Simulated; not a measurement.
Input deck for the program, then the block of the output on the nuclei.

The start is a COD entry (listed for 873 K).

```yaml
crystal:
  lattice:
    - [-3.4066, 3.4066, 2.9907]
    - [3.4066, -3.4066, 2.9907]
    - [3.4066, 3.4066, -2.9907]
  atoms:
    - { symbol: Lu, position: [0.75, 0.25, 0.5] }
    - { symbol: Lu, position: [0.0, 0.0, 0.0] }
    - { symbol: P, position: [0.5, 0.5, 0.0] }
    - { symbol: P, position: [0.25, 0.75, 0.5] }
    - { symbol: O, position: [0.5197, 0.3425, 0.1772] }
    - { symbol: O, position: [0.0925, 0.4153, 0.3228] }
    - { symbol: O, position: [0.1653, 0.3425, 0.8228] }
    - { symbol: O, position: [0.0925, 0.7697, 0.6772] }
    - { symbol: O, position: [0.2303, 0.9075, 0.3228] }
    - { symbol: O, position: [0.6575, 0.4803, 0.8228] }
    - { symbol: O, position: [0.5847, 0.9075, 0.6772] }
    - { symbol: O, position: [0.6575, 0.8347, 0.1772] }
kpoints:
  mp_grid: { grid: [5, 5, 5] }
scf:
  occupations: { method: fermi_dirac, width: 0.02 }
hamiltonian:
  xc: pbe
  pseudopotentials: { kind: paw }
output:
  forces: true
  stress: true
  populations: true
  efg:
    quadrupole_moments_barn: { Lu: 3.49, O: -0.02558 }
    contact_densities: true
relax:
  f_tol: 0.02
  max_steps: 60
```

```sh
dft run input.yaml --threads 1 --pin off --max-ram 2560MiB --backend cpu --events-out ev --progress --plain --runs-dir out
```

The run relaxes the ions first, and the block belongs to the relaxed positions.

Of the output, the block on the nuclei alone is shown; the set-up, the SCF iterations, energies, forces and stress are cut. One atom of each set with nearly equal values is shown.

```
--- PAW observables at the nuclei: V_zz in 10²¹ V/m², potentials from the cell's mean, atoms counted from 1 ---
  atom   1  Lu V_zz =    -3.499136   η = 0.0000   by run symmetry: allowed   C_q = -295.2844 MHz
            electrostatic potential = -13866.624137 V   contact ρ = 6964792.666192 e/Å³
  atom   3  P  V_zz =    -0.630624   η = 0.0000   by run symmetry: allowed
            electrostatic potential = -1493.352026 V   contact ρ = 16007.531379 e/Å³
  atom   5  O  V_zz =    +9.298525   η = 0.2129   by run symmetry: allowed   C_q = -5.7513 MHz
            electrostatic potential = -625.050470 V   contact ρ = 2155.661728 e/Å³
```

The relaxation (5 steps) took 54 s of wall time (54 s of CPU time) and 0.55 GiB at its peak, on 1 thread of Arm Neoverse V1 (aarch64; 8 cores open to the job, memory cap 2.5 GiB, no GPU), a shared host with a load of 0.7 a core.

Without spin–orbit coupling the gradients at and beside Lu can be off by some per cent, at some sites by more.
